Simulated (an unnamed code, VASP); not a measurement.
## LiGaO2 in VASP and in the unnamed code

The input INCAR:

```
ALGO     = Normal         # electronic algorithm
EDIFF    = 1E-6           # SCF threshold, eV
ENCUT    = 520            # plane-wave cutoff, eV
GGA      = PS             # functional
ISIF     = 2              # what is computed and relaxed
ISMEAR   = 0              # smearing method
LASPH    = True           # aspherical terms in the spheres
LCHARG   = False          # write CHGCAR
LREAL    = False          # projectors in reciprocal space
LWAVE    = False          # write WAVECAR
NBANDS   = 22             # bands
NELM     = 60             # most SCF steps
PREC     = Accurate       # precision mode
SIGMA    = 0.05           # smearing width, eV
```

File KPOINTS:

```
k-points
0
Gamma
  9 9 9
```

Contents of POSCAR:

```
LiGaO2
1.0
    1.5146186735      0.8744654988      4.8107969616
   -1.5146186735      0.8744654988      4.8107969616
    0.0000000000     -1.7489309977      4.8107969616
Li Ga O
1 1 2
Direct
   -0.0026052509     -0.0026052509     -0.0026052509
    0.5006895164      0.5006895164      0.5006895164
    0.2409366227      0.2409366227      0.2409366227
    0.7571885905      0.7571885905      0.7571885905
```

Input for the unnamed code:

```yaml
crystal:
  lattice:
    - [1.5146186735, 0.8744654988, 4.8107969616]
    - [-1.5146186735, 0.8744654988, 4.8107969616]
    - [0.0, -1.7489309977, 4.8107969616]
  atoms:
    - { symbol: Li, position: [-0.0026052509, -0.0026052509, -0.0026052509] }
    - { symbol: Ga, position: [0.5006895164, 0.5006895164, 0.5006895164] }
    - { symbol: O, position: [0.2409366227, 0.2409366227, 0.2409366227] }
    - { symbol: O, position: [0.7571885905, 0.7571885905, 0.7571885905] }
basis:
  ecutwfc: 520.0
kpoints:
  mp_grid: { grid: [9, 9, 9] }
hamiltonian:
  xc: pbesol
scf:
  occupations: { method: gaussian, width: 0.05 }
output:
  forces: true
  stress: true
  eigenvalues: true
```

Change from the starting cell: mode 11 frozen in at -0.038 Å, equal normal strain along x and y +0.0400.

Alike in both runs: task single point; functional PBEsol; k mesh 9 × 9 × 9; occupations gaussian, width 0.05 eV; no spin polarisation.

```csv
,VASP,unnamed code
version,VASP 6.6.1,unnamed code
potentials or method,"VASP PAW PBE potentials, release 64 (Li_sv, Ga_d, O)","scalar-relativistic, plane waves, PAW"
plane-wave cutoff (eV),520,520
valence electrons in the cell,28,28
```

|  | VASP | unnamed code | unnamed code less VASP |
| --- | --- | --- | --- |
| gap on the k mesh at the Fermi level (eV) | 3.11 | 3.11 | +0.003 |
| least direct gap on the mesh (eV) | 3.18 | 3.18 | +0.002 |
| rms of the force components (eV/Å) | 0.268 | 0.278 | +0.0098 |

Atom by atom the forces differ by 0.016 eV/Å (rms over components).

Caveats: the PAW data sets were made with another functional, which shifts forces and pressure a little (VASP); an odd mesh through Γ misses points on the zone boundary, where band edges often lie.

How long it took:

|  | VASP | unnamed code |
| --- | --- | --- |
| wall time | not given | 7.6 s |
| run on | 1 core | 1 thread |
| processor | Intel Xeon 6975P-C (Granite Rapids) | Arm Neoverse V1 |
| launch command | `mpirun -np 1 vasp_std > vasp.out` | `dft run input.yaml --threads 1 --pin off --max-ram 2048MiB --backend cpu --events-out ev --progress --plain --runs-dir out` |

Each run was timed once on a shared host, so it is rough. A time includes anything else that the run computed. The unnamed code was a development build. These times show the scale of the cost.
